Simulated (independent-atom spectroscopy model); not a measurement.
k-ratios are calculated against notional pure-element standards by Monte Carlo with 8000 tracks; absorption is included, secondary fluorescence is not, and H to Be give no line.

Q: At 10 keV and take-off angle 40° a compound of density 6.72 g/cm³ gives the k-ratios Tl Mα 0.554, Cr Kα 0.186, S Kα 0.244. It holds only these elements. What is its simplest formula?

A: The composition follows by iterating the matrix correction: TlCrS₂, with mass fractions Tl 63.8 %, Cr 16.2 %, S 20.0 %. The matrix corrections, mass fraction over k-ratio, are Tl 1.15, Cr 0.87, S 0.82; the escaping fractions of the generated X-rays are Tl 0.90, Cr 0.96, S 0.90.

Run: 0.38 s of CPU time on 1 thread of Intel(R) Xeon(R) Processor @ 2.60GHz (shared host), peak memory 0.87 GiB. The time includes the standards where they had not yet been cached.
